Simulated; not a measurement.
**AgI: pressure against volume**

One table from this session's results is given with a row withheld; the runs are named, their logs left out.

Method: DFT LDA, scalar-relativistic.

## The starting structure

The structure is hexagonal, space group P6_3mc (No. 186). Conventional cell: a = 4.580 Å, b = 4.580 Å, c = 7.510 Å, α = 90.00°, β = 90.00°, γ = 120.00°. Ag (site symmetry 3m) is surrounded by 4 I at 2.81 to 2.82 Å. Around I (site symmetry 3m) lie 4 Ag at 2.81 to 2.82 Å.

As a file:

```
Ag I
1.0
     4.58000    0.00000    0.00000
    -2.29000    3.96640    0.00000
     0.00000    0.00000    7.51000
Ag I
2 2
Direct
  0.33333 0.66667 0.00000
  0.66667 0.33333 0.50000
  0.33333 0.66667 0.37500
  0.66667 0.33333 0.87500
```

Atoms are numbered in the order of the input: Ag1, Ag2, I3, I4.

The first run:

File input.yaml:

```yaml
crystal:
  lattice:
    - [4.4865059264, 0.0, 0.0]
    - [-2.2432529632, 3.8854281065, 0.0]
    - [0.0, 0.0, 7.3566916764]
  atoms:
    - { symbol: Ag, position: [0.3333333333, 0.6666666667, 0.0] }
    - { symbol: Ag, position: [0.6666666667, 0.3333333333, 0.5] }
    - { symbol: I, position: [0.3333333333, 0.6666666667, 0.375] }
    - { symbol: I, position: [0.6666666667, 0.3333333333, 0.875] }
kpoints:
  mp_grid: { grid: [8, 8, 4] }
  band_path:
    path:
      - [0.0, 0.0, 0.0]
      - [0.5, 0.0, 0.0]
      - [0.3333333333, 0.3333333333, 0.0]
      - [0.0, 0.0, 0.0]
      - [0.0, 0.0, 0.5]
      - [0.5, 0.0, 0.5]
      - [0.3333333333, 0.3333333333, 0.5]
      - [0.0, 0.0, 0.5]
      - [0.5, 0.0, 0.5]
    npoints: 5
scf:
  occupations: { method: fermi_dirac, width: 0.01 }
hamiltonian:
  xc: lda
  pseudopotentials: { kind: all_electron, lapw: { basis_error: 0.0005 } }
output:
  forces: true
  stress: true
  eigenvalues: true
```

Launch:

```bash
$ dft run input.yaml --threads 1 --pin off --max-ram 6144MiB --backend cpu --events-out ev --progress --plain --runs-dir out
```

Among the steps run: Volume × 0.94, LAPW; Volume × 0.94, PAW; Volume × 0.94, crystal datasets; Volume × 0.98, LAPW; Volume × 0.98, PAW; Volume × 0.98, crystal datasets; Volume × 1.01, LAPW; Volume × 1.01, PAW; Volume × 1.01, crystal datasets; Volume × 1.04, LAPW; Volume × 1.04, PAW; Volume × 1.04, crystal datasets.

One table of the session follows, with a row left open; its other results are not shown here.

It belongs to the step «The equation of state». 

| method | volume (Å³/atom) | pressure (GPa) | largest force (eV/Å) |
| --- | --- | --- | --- |
| LAPW | 32.060 | -0.10 | 0.020 |
| LAPW | 33.425 | -1.62 | 0.012 |
| LAPW | 34.448 | -2.52 | 0.007 |
| LAPW | 35.471 | -3.24 | 0.003 |
| PAW | 32.060 | ? | ? |
| PAW | 33.425 | -1.63 | 0.012 |
| PAW | 34.448 | -2.52 | 0.007 |
| PAW | 35.471 | -3.25 | 0.003 |
| crystal datasets | 32.060 | -0.10 | 0.020 |
| crystal datasets | 33.425 | -1.62 | 0.012 |
| crystal datasets | 34.448 | -2.52 | 0.007 |
| crystal datasets | 35.471 | -3.25 | 0.003 |

**Question.** Estimate the row for PAW, 32.060.

The run gave: pressure (GPa): -0.11; largest force (eV/Å): 0.020. In the column «pressure (GPa)» it lies between crystal datasets, 33.425 (-1.62) and LAPW, 32.060 (-0.10).

Caveats from the session: Warnings in the runs' records: gradients without spin orbit, crystal datasets made.

Run times: 12 timed runs behind this (inputs of 4 atoms) took 18 s to 3.4 min of wall time each (median 26 s), on one thread of Arm Neoverse V1. The hosts were shared, and the program was a development build.
